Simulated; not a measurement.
**CaP$_{2}$Rh$_{2}$: distorted cells**

These are results of DFT PBEsol, scalar-relativistic, plane waves, PAW, not measurements.

Cutoff 420 eV; k points 12×12×12 on the computed 5-atom cell (Γ-centred); Gaussian smearing, width 0.10 eV; no spin polarisation.

Reference cell:

```yaml
crystal:
  lattice:
    - [-2.00778, 2.00778, 4.83372]
    - [2.00778, -2.00778, 4.83372]
    - [2.00778, 2.00778, -4.83372]
  atoms:
    - { symbol: Ca, position: [0.00000, 0.00000, 0.00000] }
    - { symbol: P, position: [0.61553, 0.61553, 0.00000] }
    - { symbol: P, position: [0.38447, 0.38447, 0.00000] }
    - { symbol: Rh, position: [0.75000, 0.25000, 0.50000] }
    - { symbol: Rh, position: [0.25000, 0.75000, 0.50000] }
```

Each variant moves atoms of this cell by the vectors given, if any (Å), and then applies a symmetric strain (tensor components, Cartesian axes). The reference cell isn't relaxed at this level. Energies are per atom at zero smearing, counted from the reference cell. Pressure is positive in compression.

1. strain (xx yy zz yz xz xy, %) -1.75 -1.75 7.25 0.00 0.00 0.00; moves: P2 (0.000, 0.000, -0.158); P3 (0.000, 0.000, 0.158)
2. no strain; moves: Rh5 (0.000, 0.225, 0.000)
3. strain (xx yy zz yz xz xy, %) 3.16 3.16 4.66 0.00 0.00 0.00; moves: P2 (0.000, 0.000, -0.095); P3 (0.000, 0.000, 0.095)
4. strain (xx yy zz yz xz xy, %) -2.08 -2.08 -5.08 0.00 0.00 0.00; moves: P2 (0.000, 0.000, 0.237); P3 (0.000, 0.000, -0.237)
5. strain (xx yy zz yz xz xy, %) 5.68 5.68 -3.32 0.00 0.00 0.00; moves: P2 (0.000, 0.000, 0.047); P3 (0.000, 0.000, -0.047)
6. strain (xx yy zz yz xz xy, %) 5.26 5.26 3.76 0.00 0.00 0.00; moves: P2 (0.000, 0.000, 0.095); P3 (0.000, 0.000, -0.095)

The reference cell has pressure -3.16 GPa, largest force 0.253 eV/Å and gap none (metal).

(1) Order the variants by energy, lowest first.

(2) Order them by pressure, highest first.

## Answers

(1) 2 (59.5 meV/atom), 5 (90.6 meV/atom), 6 (146.6 meV/atom), 1 (172.8 meV/atom), 3 (173.6 meV/atom), 4 (300.5 meV/atom). Neighbours within 1 meV/atom are level.

(2) 4 (31.44 GPa), 2 (-0.51 GPa), 1 (-8.92 GPa), 5 (-11.34 GPa), 6 (-15.46 GPa), 3 (-16.37 GPa).

Time and hardware: 7 timed runs behind this (PBEsol single point; inputs of 5 atoms) needed 15 s to 2 min of wall time each (median 18 s), on one thread (processor not recorded). The program was a development build.
